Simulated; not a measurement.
**Does relaxation matter for the field gradients of AlMo4S8?**

Start: a COD entry.

```cif
data_AlMo4S8
_symmetry_space_group_name_H-M 'F-43m'
_symmetry_Int_Tables_number 216
_cell_length_a 9.7185
_cell_length_b 9.7185
_cell_length_c 9.7185
_cell_angle_alpha 90.000
_cell_angle_beta 90.000
_cell_angle_gamma 90.000
loop_
_atom_site_label
_atom_site_type_symbol
_atom_site_symmetry_multiplicity
_atom_site_Wyckoff_symbol
_atom_site_fract_x
_atom_site_fract_y
_atom_site_fract_z
Al Al 4 a 0.0000 0.0000 0.0000
Mo Mo 16 e 0.3972 0.6028 0.6028
S6 S 16 e 0.6345 0.3655 0.3655
S10 S 16 e 0.6337 0.3663 0.8663
```

One atom of each set is listed; the run and its k-mesh use a cell of 13 atoms with edges of 6.87, 6.87, 6.87 Å.

Method: Kohn–Sham DFT, PBE, plane waves and PAW, scalar-relativistic, 420 eV cutoff, Γ-centred 6×6×6 k-points, Fermi–Dirac smearing 0.05 eV.

The largest force at the start is 0.32 eV/Å. Relaxing the ions at fixed cell moves them by 0.017 Å at most (atom 12, S) and 0.010 Å rms.

```json
{"site": "Mo", "moved (Å)": "0.004", "first shell before": "6 S at 2.35–2.60 Å; also 3 Mo at 2.83 Å", "first shell after": "6 S at 2.35–2.59 Å; also 3 Mo at 2.82 Å", "V_zz before (10²¹ V/m²)": "0.99", "η before": "0.00"}
{"site": "S6", "moved (Å)": "0.000", "first shell before": "3 Mo at 2.35 Å", "first shell after": "3 Mo at 2.35 Å", "V_zz before (10²¹ V/m²)": "-3.86", "η before": "0.00"}
{"site": "S10", "moved (Å)": "0.017", "first shell before": "1 Al at 2.25 Å, 3 Mo at 2.60 Å", "first shell after": "1 Al at 2.27 Å, 3 Mo at 2.59 Å", "V_zz before (10²¹ V/m²)": "2.53", "η before": "0.00"}
```

(1) What are V_zz and η after the relaxation?

Answers

(1) 

```json
{"site": "Mo", "V_zz after": "0.74", "η after": "0.00", "change of V_zz": "-0.25"}
{"site": "S6", "V_zz after": "-3.85", "η after": "0.00", "change of V_zz": "+0.01"}
{"site": "S10", "V_zz after": "2.65", "η after": "0.00", "change of V_zz": "+0.12"}
```

The largest change of V_zz is on Mo, from 0.99 to 0.74. In per cent, |V_zz| changes by 0 to +5 on S (all sites that start above 2). Sites without a gradient aren't listed.

With no gap above 0.1 eV, as in a metal, the gradients can converge slowly in k. Without spin–orbit coupling (the program notes it for Mo) the gradients can shift by some per cent, and by up to a factor of two, as the program warns.

Time and hardware: of two timed runs behind this (inputs of 13 atoms), the shorter took 30 s of wall time and the longer 83 s, on one thread of Arm Neoverse V1. Launch command: `dft run input.yaml --threads 1 --pin off --max-ram 2560MiB --backend cpu --events-out ev --progress --plain --runs-dir out`. The hosts were shared, and the program was a development build.
